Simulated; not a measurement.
Write the native input for the program that does the following.

- Task: relaxation of cell and atoms
- Functional: PBEsol
- Potentials or basis: all-electron LAPW, scalar-relativistic
- Basis error allowed: 0.001 eV/atom
- k mesh: 8 × 8 × 8
- Occupations: fermi-dirac, width 0.05 eV
- Spin: no spin polarisation
- Target pressure: 5 GPa

Crystal: AlAs.

```
As Al
1.0
     0.00000    2.83040    2.83040
     2.83040    0.00000    2.83040
     2.83040    2.83040    0.00000
As Al
1 1
Cartesian
  4.2456 4.2456 4.2456
  0.0000 0.0000 0.0000
```

These files were run (other wordings do the same):

input.yaml

```yaml
crystal:
  lattice:
    - [0.0, 2.8304, 2.8304]
    - [2.8304, 0.0, 2.8304]
    - [2.8304, 2.8304, 0.0]
  atoms:
    - { symbol: As, position: [0.75, 0.75, 0.75] }
    - { symbol: Al, position: [0.0, 0.0, 0.0] }
kpoints:
  mp_grid: { grid: [8, 8, 8] }
scf:
  occupations: { method: fermi_dirac, width: 0.05 }
hamiltonian:
  xc: pbesol
  pseudopotentials: { kind: all_electron, lapw: { basis_error: 0.001 } }
output:
  forces: true
  stress: true
relax:
  f_tol: 0.01
  max_steps: 60
  cell: { p_target: 5 }
```

Potentials or basis: all-electron LAPW, scalar-relativistic.

Command:

```bash
$ dft run input.yaml --threads 1 --pin off --max-ram 3072MiB --backend cpu --events-out ev --progress --plain --runs-dir out
```

It gave:

The relaxed volume is 21.49 Å³/atom. The relaxed cell is a = 3.932 Å, b = 3.932 Å, c = 3.932 Å, α = 60.00°, β = 60.00°, γ = 60.00°. The space group after relaxing (to 0.05 Å) is F-43m (No. 216). The energy change on relaxing (the enthalpy is what falls) is +19.6 meV/atom, the ionic steps are 3 and the pressure after relaxing is 5.0 GPa. The band gap on the k mesh is 1.23 eV.

Wall time 10 s on 1 thread of Intel(R) Xeon(R) 6975P-C (Granite Rapids), with other jobs on the host, peak memory 0.31 GiB.
